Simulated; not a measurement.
# HgF₂: levels and charges under dearer methods

A database entry relaxed whole under r2SCAN at zero pressure (Fm-3m, No. 225):

```
Hg F
1.0
     0.00000    2.77386    2.77386
     2.77386    0.00000    2.77386
     2.77386    2.77386    0.00000
Hg F
1 2
Cartesian
  0.0000 0.0000 0.0000
  1.3869 1.3869 1.3869
  4.1608 4.1608 4.1608
```

Its volume is 14.23 Å³ an atom, +0.4 % against the entry's 14.17, which is old or was flagged in a check.

Single points on this cell with plane-wave PAW DFT (r2SCAN 500 eV, hybrids 420 eV; fermi-dirac occupations of width 0.020 eV; no moments): r2SCAN on a 10×10×10 Γ-centred mesh; r2SCAN with spin-orbit coupling on a 10×10×10 Γ-centred mesh; HSE06 on a 8×8×8 Γ-centred mesh; PBE0 on a 8×8×8 Γ-centred mesh.

How do gap, pressure and charges move from level to level?

The runs give:

| level | gap (eV), or kind | pressure (GPa) | Bader charge of Hg (e) | Bader charge of F (e) |
| --- | --- | --- | --- | --- |
| r2SCAN | 1.49 | 0.0 | +1.38 | -0.69 |
| r2SCAN with spin-orbit coupling | 1.07 | -0.2 | +1.37 | -0.69 |
| HSE06 | 2.89 | 1.0 | +1.43 | -0.71 |
| PBE0 | 3.63 | 0.8 | +1.43 | -0.72 |

Under r2SCAN the gap is 1.49 eV, over mesh and band path. HSE06 moves it by +1.40 eV and PBE0 by +2.13 eV; PBE0 keeps its exact exchange at long range, which widens the gap over HSE06's by 0.74 eV on their common mesh. Spin-orbit coupling moves the r2SCAN gap by -0.42 eV, which the hybrid values lack. The charge on Hg goes from +1.38 to +1.43 e under HSE06.

Caveats: the relaxation kept the start's symmetry; HSE06 is read on its mesh and at the zone's corners, PBE0 on its mesh alone; hybrid pressures are good to a few tenths of a GPa; pressure is positive in compression.

Cost: 5 timed runs behind this (inputs of 3 atoms) took 7.4 s to 2.5 min of wall time each (median 39 s), on 2 threads of Arm Neoverse V1. Launch command: `dft run input.yaml --threads 2 --pin off --max-ram 5632MiB --backend cpu --events-out ev --progress --plain --runs-dir out`. The hosts were shared, so the times are rough. The program was a development build.
